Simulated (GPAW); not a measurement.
Wanted: an ASE script for a GPAW 26.7.0 run.

* Task: single point
* Functional: PBE
* Potentials or basis: GPAW PAW data sets (gpaw-data 1.2.1)
* Cutoff: 600 eV
* Basis: pw
* k mesh: 8 × 8 × 8
* Occupations: gaussian, width 0.016 eV
* Spin: no spin polarisation
* Maxiter: 150

The structure of HgS lies in POSCAR:

```
HgS
1.0
    0.0000000000      2.7907650000      2.7907650000
    2.7907650000      0.0000000000      2.7907650000
    2.7907650000      2.7907650000      0.0000000000
Hg S
1 1
Direct
    0.0000000000      0.0000000000      0.0000000000
    0.5000000000      0.5000000000      0.5000000000
```

Measurements of this composition are mostly on another form, of space group No. 152.

One way to write it, as run:

run.py

```python
from ase.dft.bandgap import bandgap
from ase.io import read, write
from ase.units import GPa
from gpaw import GPAW, PW

atoms = read('POSCAR')

calc = GPAW(mode=PW(600),
            xc='PBE',
            kpts={'size': (8, 8, 8), 'gamma': True},
            occupations={'name': 'methfessel-paxton', 'order': 0, 'width': 0.016},
            nbands=18,
            convergence={'density': 1e-05, 'energy': 1e-05},
            maxiter=150,
            txt='gpaw.txt')
atoms.calc = calc
energy = atoms.get_potential_energy()
forces = atoms.get_forces()
stress = atoms.get_stress()
calc.write('gs.gpw')
write('result.traj', atoms)
print(f'Energy: {energy:.6f} eV')
print('Forces (eV/A):')
print(forces.round(4))
print('Stress (GPa):', (stress / GPa).round(3))
print('Fermi level:', round(calc.get_fermi_level(), 4), 'eV')
print(f'Gap: {bandgap(calc)[0]:.4f} eV, direct: {bandgap(calc, direct=True)[0]:.4f} eV')
```

Potentials or basis: GPAW PAW data sets (gpaw-data 1.2.1), pw.

Launch:

```console
$ OMP_NUM_THREADS=1 python run.py
```

Results of the run:

| Property | Result |
| --- | --- |
| Pressure | -0.3 GPa |
| Band gap on the k mesh | none (metal or under the smearing width) |

It took 14 s on 1 thread of Arm Neoverse V2, on a shared host, peak memory 0.16 GiB.
